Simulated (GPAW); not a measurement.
# YHg (P4/mmm) in GPAW: single point with PBE

Aim: the single point of YHg with PBE.

All numbers are computed with GPAW 26.7.0; they aren't measurements. Logs are shortened: lines on timing, memory, paths and dates and some standing lists are left out, and cuts for length are marked. The log counts tension as positive stress, the text compression.

### Step 1. The cell of the first run

It takes space group P4/mmm (No. 123, tetragonal). Conventional cell: a = 3.606 Å, b = 3.606 Å, c = 3.680 Å, α = 90.00°, β = 90.00°, γ = 90.00°. Around Hg (site symmetry 4/mmm) lie 8 Y at 3.14 Å and 4 Hg at 3.61 Å. Y (site symmetry 4/mmm) is surrounded by 8 Hg at 3.14 Å and 4 Y at 3.61 Å.

### Step 2. Single point, PBE (strain = -0.02)

run.py

```python
from ase.dft.bandgap import bandgap
from ase.io import read, write
from ase.units import GPa
from gpaw import GPAW, PW

atoms = read('POSCAR')

calc = GPAW(mode=PW(600),
            xc='PBE',
            kpts={'size': (7, 7, 7), 'gamma': True},
            occupations={'name': 'fermi-dirac', 'width': 0.05},
            nbands=22,
            convergence={'density': 1e-05, 'energy': 1e-05},
            maxiter=150,
            txt='gpaw.txt')
atoms.calc = calc
energy = atoms.get_potential_energy()
forces = atoms.get_forces()
stress = atoms.get_stress()
calc.write('gs.gpw')
write('result.traj', atoms)
print(f'Energy: {energy:.6f} eV')
print('Forces (eV/A):')
print(forces.round(4))
print('Stress (GPa):', (stress / GPa).round(3))
print('Fermi level:', round(calc.get_fermi_level(), 4), 'eV')
print(f'Gap: {bandgap(calc)[0]:.4f} eV, direct: {bandgap(calc, direct=True)[0]:.4f} eV')
```

POSCAR

```
YHg
1.0
    3.6064000000      0.0000000000      0.0000000000
    0.0000000000      3.6064000000      0.0000000000
    0.0000000000      0.0000000000      3.6800000000
Hg Y
1 1
Direct
    0.0000000000      0.0000000000      0.0000000000
    0.5000000000      0.5000000000      0.5000000000
```

Potentials or basis: GPAW PAW data sets (gpaw-data 1.2.1), pw.

Run with:

```bash
OMP_NUM_THREADS=1 python run.py
```

gpaw.txt:

```text
__  _  _
 | _ |_)|_||  |
 |__||  | ||/\| - 26.7.0

Input parameters:
  mode=PW(ecut=600.0),
  convergence={'density': 1e-05, 'energy': 1e-05},
  kpts=MonkhorstPack(size=(7, 7, 7), gamma=True),
  maxiter=150,
  nbands=22,
  occupations=Occupations(name='fermi-dirac', width=0.05),
  xc=XC(name='PBE')

Diagonalizing LCAO Hamiltonian
Converting LCAO to pw mode
   .--------.
  /|        |
 * |        |
 | |        |
 | |  Y     |
 | .--------.
 |/        /
 Hg-------*

Atoms  # Å, Bohr magnetons
|   | symbol |        x |        y |        z |    initial magnetic moments |
|---|--------|----------|----------|----------|-----------------------------|
| 0 |     Hg | 0.000000 | 0.000000 | 0.000000 | ( 0.0000,  0.0000,  0.0000) |
| 1 |      Y | 1.803200 | 1.803200 | 1.840000 | ( 0.0000,  0.0000,  0.0000) |

Unit cell  # Å
| periodic |        x |        y |        z |  lengths |    angles |
|----------|----------|----------|----------|----------|-----------|
|      yes | 3.606400 | 0.000000 | 0.000000 | 3.606400 | 90.000000 |
|      yes | 0.000000 | 3.606400 | 0.000000 | 3.606400 | 90.000000 |
|      yes | 0.000000 | 0.000000 | 3.680000 | 3.680000 | 90.000000 |

Number of symmetries: 16
Symmetry operations  # r_c * U_cc + t_c -> r_c
|    | kind |            matrix            |
|----|------|------------------------------|
|  0 |  E   |  1, 0, 0,  0, 1, 0,  0, 0, 1 |
|  1 |  σ   |  1, 0, 0,  0, 1, 0,  0, 0,-1 |
|  2 |  σ   |  1, 0, 0,  0,-1, 0,  0, 0, 1 |
|  3 |  C2  |  1, 0, 0,  0,-1, 0,  0, 0,-1 |
|  4 |  σ   |  0, 1, 0,  1, 0, 0,  0, 0, 1 |
|  5 |  C2  |  0, 1, 0,  1, 0, 0,  0, 0,-1 |
|  6 |  C4  |  0, 1, 0, -1, 0, 0,  0, 0, 1 |
|  7 |  S4  |  0, 1, 0, -1, 0, 0,  0, 0,-1 |
|  8 |  C4  |  0,-1, 0,  1, 0, 0,  0, 0, 1 |
|  9 |  S4  |  0,-1, 0,  1, 0, 0,  0, 0,-1 |
| 10 |  σ   |  0,-1, 0, -1, 0, 0,  0, 0, 1 |
| 11 |  C2  |  0,-1, 0, -1, 0, 0,  0, 0,-1 |
| 12 |  σ   | -1, 0, 0,  0, 1, 0,  0, 0, 1 |
| 13 |  C2  | -1, 0, 0,  0, 1, 0,  0, 0,-1 |
| 14 |  C2  | -1, 0, 0,  0,-1, 0,  0, 0, 1 |
| 15 |  i   | -1, 0, 0,  0,-1, 0,  0, 0,-1 |

BZ-sampling:
  Number of BZ points: 343
  Number of IBZ points: 40

  Monkhorst-Pack size: [7, 7, 7]
  Monkhorst-Pack shift: [0, 0, 0]

K-points  # in reciprocal-cell coordinates
|     |                                coordinates |     weight |
|-----|--------------------------------------------|------------|
|   0 | (  0.00000000,   0.00000000,   0.00000000) | 0.00291545 |
|   1 | (  0.00000000,   0.00000000,   0.14285714) | 0.00583090 |
|   2 | (  0.00000000,   0.00000000,   0.28571429) | 0.00583090 |
|   3 | (  0.00000000,   0.00000000,   0.42857143) | 0.00583090 |
|   4 | (  0.14285714,   0.00000000,   0.00000000) | 0.01166181 |
|   5 | (  0.14285714,   0.00000000,   0.14285714) | 0.02332362 |
|   6 | (  0.14285714,   0.00000000,   0.28571429) | 0.02332362 |
|   7 | (  0.14285714,   0.00000000,   0.42857143) | 0.02332362 |
|   8 | (  0.14285714,   0.14285714,   0.00000000) | 0.01166181 |
|   9 | (  0.14285714,   0.14285714,   0.14285714) | 0.02332362 |
| ... |                                            |            |
|  39 | (  0.42857143,   0.42857143,   0.42857143) | 0.02332362 |

Plane wave coefficients: 1613
Cutoff: 600.0 eV

Spin-components: 1 (collinear spins)
Bands:           22
Projectors:      12
Spin-degeneracy: 2
Datatype:        complex128

Parallelization:
  kpt:    1
  domain: 1
  band:   1

Density:
  Valence electrons: 29.0
  Components: 1
  Grid points: [21 21 21]
  Charge: 0.0  # |e|

Potential:
  Grid points: [21 21 21]

species:
  Hg:
    name:    Mercury
    Z:       80.0
    valence: 18
    core:    62
    charge:  0.0  # [|e|]
    compensation charges:
      type: gauss
      rc: 0.41  # [Å]
      lmax: 2
    cutoffs:
      filter: 2.17  # [Å]
      core: 2.06  # [Å]
    projectors
    | kind |    occ | energy [eV] | rcut [Å] |
    |------|--------|-------------|----------|
    |   6s |  2.000 |      -6.783 |    1.307 |
    |   5p |  6.000 |     -66.572 |    1.291 |
    |   6p |  0.000 |      -1.056 |    1.291 |
    |   5d | 10.000 |      -9.891 |    1.302 |
    |    s |        |      20.429 |    1.307 |
    |    d |        |      17.320 |    1.302 |

    Using partial waves for Hg as LCAO basis

  Y:
    name:    Yttrium
    Z:       39.0
    valence: 11
    core:    28
    charge:  0.0  # [|e|]
    compensation charges:
      type: gauss
      rc: 0.40  # [Å]
      lmax: 2
    cutoffs:
      filter: 2.39  # [Å]
      core: 1.70  # [Å]
    projectors
    | kind |    occ | energy [eV] | rcut [Å] |
    |------|--------|-------------|----------|
    |   4s |  2.000 |     -47.973 |    1.328 |
    |   5s |  2.000 |      -4.101 |    1.328 |
    |   4p |  6.000 |     -27.921 |    1.318 |
    |   5p |  0.000 |      -1.441 |    1.318 |
    |   4d |  1.000 |      -2.517 |    1.286 |
    |    d |        |      24.695 |    1.286 |

    Using partial waves for Y as LCAO basis

Reference energy: -625247.162660  # eV

eigensolver:
  PPCG
  Converge bands: occupied
  niter=2

density mixing:
  MSR1-Mixer
  Pratt-step length: 0.05
  Maximum mixing coefficient: 0.75
  Old densities: 10
  SVD Regularization: 0.005
  Good broyden scale: 1.0
  Trust region scale: 1.0
  Backstep threshold: 4.0
  History deletion threshold: 6.0
  Fourier metric: weight=20.0, sigma=0.015

occupation numbers:
  Fermi-Dirac:
    width: 0.0500  # eV

poisson solver:
  ecut: 4800.0  # eV

xc functional:
  name: PBE with 2 nearest neighbor stencil

convergence criteria:
- Maximum integral of absolute [dens]ity change: 1e-05 electrons / valence electron
- Maximum [total energy] change in last 3 cyles: 1e-05 eV / valence electron
- Maximum integral of absolute [eigenst]ate change: 4e-08 eV^2 / valence electron
maximum number of iterations: 150

SCF iterations
|iter     | |      energy | eigst |  dens |
|---------|-|-------------|-------|-------|
|iter:   1| |   -7.042720 | -0.02 |       |
|iter:   2| |   -6.919585 | -2.31 | -1.33 |
|iter:   3| |   -6.586061 | -1.91 | -1.38 |
|iter:   4| |   -6.596140 | -2.89 | -1.88 |
|iter:   5| |   -6.608153 | -2.77 | -2.16 |
|iter:   6| |   -6.608397 | -3.81 | -2.96 |
|iter:   7| |   -6.608440c| -4.85 | -3.52 |
|iter:   8| |   -6.608436c| -4.98 | -3.86 |
|iter:   9| |   -6.608436c| -6.25 | -4.71 |
|iter:  10| |   -6.608437c| -7.40 | -5.06c|
|iter:  11| |   -6.608437c| -7.79c| -5.56c|

Converged in 11 steps
Energy contributions relative to reference atoms: (reference = -625247.162660)

Energy contributions:
  Kinetic:          17.805232
  Coulomb:         -12.478175
  Zero:             -2.191312
  External:          0.000000
  Xc:               -9.737508
  Entropy:          -0.013348
  Spinorbit:         0.000000
  ----------------------------
  Free energy:      -6.615111
  Extrapolated:     -6.608437

dipole moment: (-12.739614, -12.739614, -12.999606)  # |e|*Ang

Fermi level: 8.817
Eigenvalues  # (at kpt = [0.000, 0.000, 0.000])
| band index |      eig [eV] | occ [0-2] |
|------------|---------------|-----------|
|          0 |       -55.264 |     2.000 |
|        ... |               |           |
|          5 |       -14.153 |     2.000 |
|          6 |       -14.153 |     2.000 |
|          7 |         0.722 |     2.000 |
|          8 |         0.781 |     2.000 |
|          9 |         0.794 |     2.000 |
|         10 |         1.425 |     2.000 |
|         11 |         1.425 |     2.000 |
|         12 |         1.461 |     2.000 |
|         13 |         9.061 |     0.015 |
|         14 |         9.116 |     0.005 |
|         15 |        12.774 |     0.000 |
|         16 |        12.774 |     0.000 |
|         17 |        12.854 |     0.000 |
|         18 |        13.158 |     0.000 |
|         19 |        13.587 |     0.000 |
|         20 |        13.587 |     0.000 |
|         21 |        17.354 |     0.000 |

No gap
No difference between direct/indirect transitions

Forces  # eV/Ang
|       x |       y |       z |
|---------|---------|---------|
| 0.00000 | 0.00000 | 0.00000 |  # Hg   0
| 0.00000 | 0.00000 | 0.00000 |  # Y    1

Stress tensor  # eV/Ang^3
|         x |         y |         z |
|-----------|-----------|-----------|
| -0.042628 |  0.000000 |  0.000000 |
|  0.000000 | -0.042628 |  0.000000 |
|  0.000000 |  0.000000 | -0.033889 |

# Writing to gs.gpw (mode='')
```

It took 15 s on 1 thread of Intel Xeon 6975P-C (Granite Rapids), shared host; peak memory 0.17 GiB.

What came out:

* Free energy: -6.6151 eV
* Pressure: 6.4 GPa
* Band gap on the k mesh: none (metal or under the smearing width)

Stress tensor (GPa, compression positive):
```
6.83 0.00 0.00
0.00 6.83 0.00
0.00 0.00 5.43
```

Caveat: the density grid can change from cell to cell, which puts small steps into energies and stress. The run has no spin-orbit coupling, so splittings on Hg are missing.
